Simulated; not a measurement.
The system is AlFe3.

```
Fe Al
1.0
     0.00000    2.88714    2.88714
     2.88714    0.00000    2.88714
     2.88714    2.88714    0.00000
Fe Al
3 1
Direct
  0.75000 0.75000 0.75000
  0.25000 0.25000 0.25000
  0.50000 0.50000 0.50000
  0.00000 0.00000 0.00000
```

The cell comes from a database or a generator and needn't be the stable form of this composition.

Base run:

```yaml
Program: an electronic-structure code
Functional: PBE
Potentials_or_basis: built-in PAW
Cutoff: "420 eV (not typed: the program's choice for these potentials)"
k_mesh: 8 × 8 × 8
Occupations: fermi-dirac, width 0.05 eV
Spin: no spin polarisation
```

Its results: band gap on the k mesh none (metal or under the smearing width); pressure -15.1 GPa.

**Question.** The run is repeated on the same cell with these changes: spin from no spin polarisation to collinear spin, ferromagnetic start. What comes out?

**Answer.** Band gap on the k mesh none (metal or under the smearing width); pressure -2.8 GPa; net moment 6.06 μB per cell; site moments Fe +1.97, +2.42; Al -0.09 μB.

Cost: of two timed runs behind this (PBE single point; inputs of 4 atoms), the shorter took 2 s of wall time and the longer 8 s, on 2 threads of Intel Xeon Platinum 8259CL (Skylake/Cascade Lake). The hosts were shared, and the program was a development build.
